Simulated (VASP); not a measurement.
Wanted: the native input for a VASP 6.6.1 run.

```
Task                   : single point
Functional             : PBEsol
Potentials or basis    : VASP PAW PBE potentials, release 64 (W_sv)
Cutoff                 : 520 eV
k mesh                 : 18 × 18 × 18
Occupations            : gaussian, width 0.1 eV
Spin                   : no spin polarisation
Further INCAR settings : ALGO = Fast; EDIFF = 1e-07
```

The structure of W lies in POSCAR:

```
W                                       
1.0
   -1.5293644789      1.5293644789      1.5293644789
    1.5293644789     -1.5293644789      1.5293644789
    1.5293644789      1.5293644789     -1.5293644789
  W             
     1
Direct
     0.0000000000000000    0.0000000000000000    0.0000000000000000
```

The cell isn't the ideal one: a relaxed cell with its volume scaled by 0.91.

The input as run:

INCAR

```
SYSTEM = W
PREC = Accurate
ENCUT = 520
EDIFF = 1E-7
ISMEAR = 0
SIGMA = 0.1
LREAL = .False.
LASPH = .True.
NELM = 80
ALGO = Fast
ISIF = 2
LWAVE = .False.
LCHARG = .False.
GGA = PS
```

KPOINTS

```
regular mesh
0
Gamma
  18 18 18
  0 0 0
```

Potentials or basis: VASP PAW PBE potentials, release 64 (W_sv).

Run with:

```sh
$ cat potpaw_PBE.64/W_sv/POTCAR > POTCAR
$ mpirun -np 1 vasp_std > vasp.out
```

It gave:

```
Pressure               : 37.5 GPa
Band gap on the k mesh : none (metal or under the smearing width)
```

Caveat: the pressure on the cell as given is tens of GPa; the PAW data sets were made with another functional, which shifts forces and pressure a little.

It took 19 s on 1 thread of Intel(R) Xeon(R) Platinum 8488C (Sapphire Rapids) (shared host), peak memory 0.14 GiB.
